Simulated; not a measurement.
# GaSb (F-43m): a series of runs

One crystal, GaSb, is run at these levels: RPBE; tasks: single point, equation of state.

All numbers are computed with an electronic-structure code; they aren't measurements. Logs are shortened: lines on timing, memory, paths and dates and some standing lists are left out, and cuts for length are marked.

### 1 Starting point

Symmetry: F-43m, No. 216, cubic system. The conventional cell has a = 6.118 Å, b = 6.118 Å, c = 6.118 Å, α = 90.00°, β = 90.00°, γ = 90.00°. Sb (site symmetry -43m) has 4 Ga at 2.65 Å as nearest neighbours. Ga (site symmetry -43m) is surrounded by 4 Sb at 2.65 Å.

### 2 Single point, RPBE, 26.91 Å³/atom (volume scaled by 0.94)

Contents of input.yaml:

```yaml
crystal:
  lattice:
    - [0.0, 2.9965539066, 2.9965539066]
    - [2.9965539066, 0.0, 2.9965539066]
    - [2.9965539066, 2.9965539066, 0.0]
  atoms:
    - { symbol: Sb, position: [0.75, 0.75, 0.75] }
    - { symbol: Ga, position: [0.0, 0.0, 0.0] }
hamiltonian:
  xc: rpbe
  pseudopotentials: { kind: paw }
kpoints:
  mp_grid: { grid: [8, 8, 8] }
scf:
  occupations: { method: fermi_dirac, width: 0.05 }
output:
  forces: true
  stress: true
  eigenvalues: true
```

Potentials or basis: built-in PAW.

Launch:

```
dft run input.yaml --threads 2 --pin off --max-ram 5120MiB --backend cpu --events-out ev --progress --plain --runs-dir out
```

Output:

```text
Warning: RAYON_NUM_THREADS=2 ignored (pool sized by the plan → 2); use --threads N
Engine: dft, aarch64-unknown-linux-gnu
Pseudopotentials: kind: paw
Pseudopotential: Sb, paw, valence charge 15, recommended cutoff 420 eV (normal), Sb.paw
Pseudopotential: Ga, paw, valence charge 13, recommended cutoff 420 eV (normal), Ga.paw
Functional definition: RPBE
  parameter kappa = 0.804
  parameter beta = 0.06672455060314922
  exchange = rpbe_x(kappa = kappa, mu = beta*pi^2/3)
  correlation = pbe_c(beta = beta)
Crystal: 2 atoms, lattice volume = 53.814 Å³
Basis set: ecut = 420 eV, 1067 PW (Γ), exchange–correlation on 60×60×60 points (8 copies of the dense FFT grid, shifted against one another)
Bands: 18, of which v1, the nominal top of the filled ones, is band 14 counted from 1 (13 counted from 0)
Symmetry: 24 space group operations
Space group: F-43m (ITA 216), of the structure as read, at distance tolerance 3.8e-5 Å
k-points: 29 of 512 (time reversal used)
Non-local potential: Sb, projectors of the file, l = 0: 2, l = 1: 2, l = 2: 2, l = 3: 2
Non-local potential: Ga, projectors of the file, l = 0: 2, l = 1: 2, l = 2: 3, l = 3: 1
PAW form: soft (Blöchl's): semilocal exchange-correlation on the pseudo side does not see the compensation charge
PAW frozen core: Sb, regenerated for the run's functional, and the local potential with it (the file was generated under x = pbe(κ = 0.804, μ = 0.2195149727645171), c = pbe(β = 0.06672455060314922))
PAW frozen core: Ga, regenerated for the run's functional, and the local potential with it (the file was generated under x = pbe(κ = 0.804, μ = 0.2195149727645171), c = pbe(β = 0.06672455060314922))
PAW one-centre angular grid: Sb, 590 points (default); XC on 64 Gauss nodes
PAW one-centre angular grid: Ga, 590 points (default); XC on 64 Gauss nodes
Initial density: superposition of atomic densities (neutral atoms: chi_scale 0, normalization atom), corrected by the library's trained network
Initial wavefunctions: pseudopotential atomic-orbital guess
Functional: x = rpbe, c = pbe(β = 0.06672455060314922)
SCF iter   1: F=—  HF=-10281.990386 eV  |F-HF|=—  |Δ(HF+E_count)|=         —  Δρ=3.14e-3  dr2=1.94e-3  ethr=1.77e-3  ⟨swp⟩=6.1  Hψ=2719  notcnv=0
preconditioner: auto → none  [insulator: Δε(μ)=0.578 eV  Ē_g=14.908 eV  σ=0.050 eV  W_gap=0.99  n_scr=14 (ndim 8)  ℏωp=21.5 eV  f_vac=0.076  D(μ)=0.00/eV (n_scr^D=0)  ε∞_Penn≈3.1]
SCF iter   2: F=—  HF=-10281.988708 eV  |F-HF|=—  |Δ(HF+E_count)|=   1.68e-3  Δρ=8.41e-4  dr2=3.67e-4  ethr=6.93e-6  ⟨swp⟩=2.0  Hψ=1226  notcnv=0
SCF iter   3: F=—  HF=-10281.988522 eV  |F-HF|=—  |Δ(HF+E_count)|=   1.86e-4  Δρ=4.78e-4  dr2=6.63e-5  ethr=1.31e-6  ⟨swp⟩=2.0  Hψ=783  notcnv=0
SCF iter   4: F=—  HF=-10281.988562 eV  |F-HF|=—  |Δ(HF+E_count)|=   4.01e-5  Δρ=1.64e-4  dr2=7.70e-6  ethr=2.37e-7  ⟨swp⟩=2.0  Hψ=638  notcnv=0
SCF iter   5: F=—  HF=-10281.988564 eV  |F-HF|=—  |Δ(HF+E_count)|=   1.97e-6  Δρ=5.67e-5  dr2=9.41e-7  ethr=2.75e-8  ⟨swp⟩=2.9  Hψ=778  notcnv=0
SCF iter   6: F=-10281.988565 eV  HF=-10281.988565 eV  |F-HF|=2.12e-8  |Δ(HF+E_count)|=   8.74e-7  Δρ=9.30e-6  dr2=3.46e-8  ethr=3.57e-10  ⟨swp⟩=4.4  Hψ=2511  notcnv=0
SCF 1 converged in 6 iterations: F = -10281.988565 eV  dr2 = 3.46e-8
SCF converged after 6 iterations
Free energy (F): -10281.988565 eV
Harris-Foulkes:  -10281.988565 eV  (|F-HF|=2.12e-8)
Internal energy: -10281.988538 eV  (E = F + TS)
E sigma→0 (E₀):  -10281.988551 eV
Entropy (-TS):   -0.000027 eV (-0.014 meV/atom)
Fermi energy:    8.941582 eV
--- Per-component energies (eV) ---
  E_band       = -238.408133
  E_kinetic    = 324.416111
  E_local      = -3829.881800  (includes V_loc(G=0)·N_el)
  E_nonlocal   = 786.761510
  E_hartree    = 1770.332230
  E_xc         = -208.377158
  E_vxc        = -154.732784  (∫ρ·V_xc dr)
  E_paw        = -6579.214765  (= ΣΔE_a)
  E_vpaw       = -905.646868  (= ΣTr[D̂ρ^β])
  E_aug_tail   = -0.000103  (compensation charges beyond the density's cutoff)
  E_ewald      = -2545.890673
  E_core_change = -0.133891  (= ΣΔE_core)
  E_smearing   = -0.000027  (= −TS)
  E_closure    = -0.000000  (closes the sum)
  Σ components = -10281.988565   (vs F -10281.988565, Δ=0.00e0)
--- Forces (eV/Å), atoms counted from 1 ---
  atom   1  Sb     0.00000000    -0.00000000     0.00000000
  atom   2  Ga    -0.00000000     0.00000000     0.00000000
  max |Σ_I F_I| component: 3.70e-17 eV/Å
--- Stress (GPa, compression-positive) ---
        8.015403      -0.000000      -0.000000
       -0.000000       8.015403       0.000000
        0.000000       0.000000       8.015403
  P = ⅓ Tr σ = 8.0154 GPa (80.154 kbar)
--- Band table (eV; the first three rows and the last of 29) ---
  k-point 0: bands = ["-20.2342", "-20.2342", "-20.2342", "-20.2096", "-20.2096", "-6.4602", "-6.4602", "-6.4602", "-6.4005", "-6.4005", "-3.2420", "8.6527", "8.6527", "8.6527", "9.2361", "11.4322", "11.4322", "11.4322"]
  k-point 1: bands = ["-20.2341", "-20.2336", "-20.2336", "-20.2095", "-20.2095", "-6.4659", "-6.4579", "-6.4579", "-6.4009", "-6.4009", "-3.0693", "6.7115", "8.3723", "8.3723", "9.9859", "11.8094", "11.8094", "12.2631"]
  k-point 2: bands = ["-20.2338", "-20.2323", "-20.2323", "-20.2092", "-20.2092", "-6.4792", "-6.4525", "-6.4525", "-6.4014", "-6.4014", "-2.5757", "4.5454", "7.8846", "7.8846", "9.6899", "12.3532", "12.3532", "14.2252"]
  k-point 28: bands = ["-20.2333", "-20.2313", "-20.2264", "-20.2103", "-20.2070", "-6.5109", "-6.4366", "-6.4317", "-6.4078", "-6.4020", "-0.4836", "1.7458", "5.0348", "5.2660", "12.6049", "13.0868", "13.2624", "13.4758"]
```

Wall time 1.7 s (2 threads of Arm Neoverse V1, shared host); peak memory 0.33 GiB.

Results:

* Free energy: -10281.9886 eV
* Pressure: 8.0 GPa
* Band gap on the k mesh: 0.58 eV, direct

Caveat: spin-orbit coupling is left out, which moves the levels of the heavy elements; the PAW data sets come from PBE, with cores solved anew for the run's functional, which leaves a small shift of forces and pressure.

### 3 Single point, RPBE, 27.48 Å³/atom (volume scaled by 0.96)

Edit input.yaml of step 2 so:

```diff
@@ -2,5 +2,5 @@
   lattice:
-    - [0.0, 2.9965539066, 2.9965539066]
-    - [2.9965539066, 0.0, 2.9965539066]
-    - [2.9965539066, 2.9965539066, 0.0]
+    - [0.0, 3.0176570942, 3.0176570942]
+    - [3.0176570942, 0.0, 3.0176570942]
+    - [3.0176570942, 3.0176570942, 0.0]
   atoms:
```

Potentials or basis: built-in PAW.

Launch:

```
dft run input.yaml --threads 2 --pin off --max-ram 5120MiB --backend cpu --events-out ev --progress --plain --runs-dir out
```

It took 1.8 s on 2 threads of Arm Neoverse V1, shared host; peak memory 0.34 GiB.

Results (log left out):

* Free energy: -10282.0403 eV
* Pressure: 6.5 GPa
* Band gap on the k mesh: 0.43 eV, direct

Caveat: spin-orbit coupling is left out, which moves the levels of the heavy elements; the PAW data sets come from PBE, with cores solved anew for the run's functional, which leaves a small shift of forces and pressure.

### 4 Single point, RPBE, 28.05 Å³/atom (volume scaled by 0.98)

Edit input.yaml of step 3 so:

```diff
@@ -2,5 +2,5 @@
   lattice:
-    - [0.0, 3.0176570942, 3.0176570942]
-    - [3.0176570942, 0.0, 3.0176570942]
-    - [3.0176570942, 3.0176570942, 0.0]
+    - [0.0, 3.0384691801, 3.0384691801]
+    - [3.0384691801, 0.0, 3.0384691801]
+    - [3.0384691801, 3.0384691801, 0.0]
   atoms:
@@ -19 +19,5 @@
   eigenvalues: true
+  write_density: true
+  write_potential: true
+  elf: true
+  volumetric_format: npy
```

Launch:

```
dft run input.yaml --threads 2 --pin off --max-ram 5120MiB --backend cpu --events-out ev --progress --plain --runs-dir out
```

Wall time 2.4 s (2 threads of Arm Neoverse V1, shared host); peak memory 0.34 GiB.

Results (log left out):

```yaml
Free_energy: -10282.0816 eV
Pressure: 5.1 GPa
Band_gap_on_the_k_mesh: 0.28 eV, direct
```

Caveat: spin-orbit coupling is left out, which moves the levels of the heavy elements; the PAW data sets come from PBE, with cores solved anew for the run's functional, which leaves a small shift of forces and pressure.

### 5 Single point, RPBE, 28.62 Å³/atom

Edit input.yaml of step 4 so:

```diff
@@ -2,5 +2,5 @@
   lattice:
-    - [0.0, 3.0384691801, 3.0384691801]
-    - [3.0384691801, 0.0, 3.0384691801]
-    - [3.0384691801, 3.0384691801, 0.0]
+    - [0.0, 3.059, 3.059]
+    - [3.059, 0.0, 3.059]
+    - [3.059, 3.059, 0.0]
   atoms:
```

Launch:

```
dft run input.yaml --threads 2 --pin off --max-ram 5120MiB --backend cpu --events-out ev --progress --plain --runs-dir out
```

Run time: 2.4 s. Hardware: 2 threads of Arm Neoverse V1, shared host; peak memory 0.34 GiB.

Results (log left out):

* Free energy: -10282.1138 eV
* Pressure: 3.9 GPa
* Band gap on the k mesh: 0.13 eV, direct

Caveat: spin-orbit coupling is left out, which moves the levels of the heavy elements; the PAW data sets come from PBE, with cores solved anew for the run's functional, which leaves a small shift of forces and pressure.

### 6 Single point, RPBE, 29.20 Å³/atom (volume scaled by 1.02)

Edit input.yaml of step 5 so:

```diff
@@ -2,5 +2,5 @@
   lattice:
-    - [0.0, 3.059, 3.059]
-    - [3.059, 0.0, 3.059]
-    - [3.059, 3.059, 0.0]
+    - [0.0, 3.0792588685, 3.0792588685]
+    - [3.0792588685, 0.0, 3.0792588685]
+    - [3.0792588685, 3.0792588685, 0.0]
   atoms:
@@ -19,5 +19 @@
   eigenvalues: true
-  write_density: true
-  write_potential: true
-  elf: true
-  volumetric_format: npy
```

Potentials or basis: built-in PAW.

Launch:

```
dft run input.yaml --threads 2 --pin off --max-ram 5120MiB --backend cpu --events-out ev --progress --plain --runs-dir out
```

Wall time 1.7 s (2 threads of Arm Neoverse V1, shared host); peak memory 0.34 GiB.

The run converged. Its results:

- Free energy: -10282.1377 eV
- Pressure: 2.8 GPa
- Band gap on the k mesh: none (metal or under the smearing width)

Caveat: the PAW data sets come from PBE, with cores solved anew for the run's functional, which leaves a small shift of forces and pressure.

### 7 Single point, RPBE, 29.77 Å³/atom (volume scaled by 1.04)

Edit input.yaml of step 6 so:

```diff
@@ -2,5 +2,5 @@
   lattice:
-    - [0.0, 3.0792588685, 3.0792588685]
-    - [3.0792588685, 0.0, 3.0792588685]
-    - [3.0792588685, 3.0792588685, 0.0]
+    - [0.0, 3.0992546163, 3.0992546163]
+    - [3.0992546163, 0.0, 3.0992546163]
+    - [3.0992546163, 3.0992546163, 0.0]
   atoms:
@@ -19 +19,5 @@
   eigenvalues: true
+  write_density: true
+  write_potential: true
+  elf: true
+  volumetric_format: npy
```

Launch:

```
dft run input.yaml --threads 2 --pin off --max-ram 5120MiB --backend cpu --events-out ev --progress --plain --runs-dir out
```

Run time: 2.4 s. Hardware: 2 threads of Arm Neoverse V1, shared host; peak memory 0.35 GiB.

Results (log left out):

```
Free energy            : -10282.1544 eV
Pressure               : 1.8 GPa
Band gap on the k mesh : none (metal or under the smearing width)
```

Caveat: the PAW data sets come from PBE, with cores solved anew for the run's functional, which leaves a small shift of forces and pressure.

### 8 Single point, RPBE, 30.34 Å³/atom (volume scaled by 1.06)

Contents of input.yaml:

```yaml
crystal:
  lattice:
    - [0.0, 3.1189956238, 3.1189956238]
    - [3.1189956238, 0.0, 3.1189956238]
    - [3.1189956238, 3.1189956238, 0.0]
  atoms:
    - { symbol: Sb, position: [0.75, 0.75, 0.75] }
    - { symbol: Ga, position: [0.0, 0.0, 0.0] }
hamiltonian:
  xc: rpbe
  pseudopotentials: { kind: paw }
kpoints:
  mp_grid: { grid: [8, 8, 8] }
scf:
  occupations: { method: fermi_dirac, width: 0.05 }
output:
  forces: true
  stress: true
  eigenvalues: true
```

Launch:

```
dft run input.yaml --threads 2 --pin off --max-ram 5120MiB --backend cpu --events-out ev --progress --plain --runs-dir out
```

Wall time 2 s (2 threads of Arm Neoverse V1, shared host); peak memory 0.34 GiB.

It converged, with:

| Quantity | Value |
| --- | --- |
| Free energy | -10282.1643 eV |
| Pressure | 1.0 GPa |
| Band gap on the k mesh | none (metal or under the smearing width) |

Caveat: the PAW data sets come from PBE, with cores solved anew for the run's functional, which leaves a small shift of forces and pressure.

### 9 Equation of state, RPBE

Potentials or basis: built-in PAW.

This step only gathers the single runs of the series.

What came out:

* Equilibrium volume: 31.07 Å³/atom (rough: see the caveat)
* Bulk modulus: 39 GPa (rough)

Energy against volume, from the lowest point:
```csv
volume (Å³/atom),energy (meV/atom)
26.907,87.89
27.480,62.03
28.052,41.35
28.625,25.29
29.197,13.30
29.770,4.97
30.342,0.00
```

Caveat: the potentials were made for another functional, which shifts forces and pressure; the minimum lies near or beyond the end of the volumes run.
